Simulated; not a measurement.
Runs of the program on KI. Symmetry: Fm-3m, No. 225, cubic system. The conventional cell has a = 7.066 Å, b = 7.066 Å, c = 7.066 Å, α = 90.00°, β = 90.00°, γ = 90.00°. Around I (site symmetry m-3m) lie 6 K at 3.53 Å. K (site symmetry m-3m) has 6 I at 3.53 Å as nearest neighbours.

| task | level | potentials or basis | k mesh | cutoff (eV) | basis error allowed | gap on the mesh (eV) | pressure (GPa) | V0 of scaled cells (Å³/atom) | B0 (GPa) |
| --- | --- | --- | --- | --- | --- | --- | --- | --- | --- |
| equation of state | r2SCAN | all-electron LAPW, scalar-relativistic | 7 × 7 × 7 | - | 0.001 eV/atom | - | - | 44.58 | 12 |
| single point | PBE0 | all-electron PAW datasets made for the crystal | 6 × 6 × 6 | 290 | - | 5.65 | 0.4 | - | - |
| single point | HSE06 | all-electron PAW datasets made for the crystal | 6 × 6 × 6 | 290 | - | 4.96 | 0.4 | - | - |
| equation of state | PBEsol | all-electron LAPW, scalar-relativistic | 7 × 7 × 7 | - | 0.001 eV/atom | - | - | (a) | 12 |

Alike in all rows: no spin polarisation; cell as given; smearing fermi-dirac 0.05 eV.

Task: Estimate the missing entries.

Result: (a) 43.00.

Caveats: spin-orbit coupling is left out, which moves the levels of the heavy elements (some runs).

A k mesh can miss the band edges, and the runs leave out spin-orbit coupling on I.

Runs at the PBE level aren't shown here.

Wall times with 2 atoms in the input: PBEsol equation of state, 18 s; r2SCAN equation of state, 25 s; HSE06 single point, 2.6 min; PBE0 single point, 2.6 min. They ran on one thread of Intel Xeon Platinum 8488C (Sapphire Rapids). The times give a sense of scale, and aren't a controlled comparison. The hosts were shared with other jobs. The program was a development build.
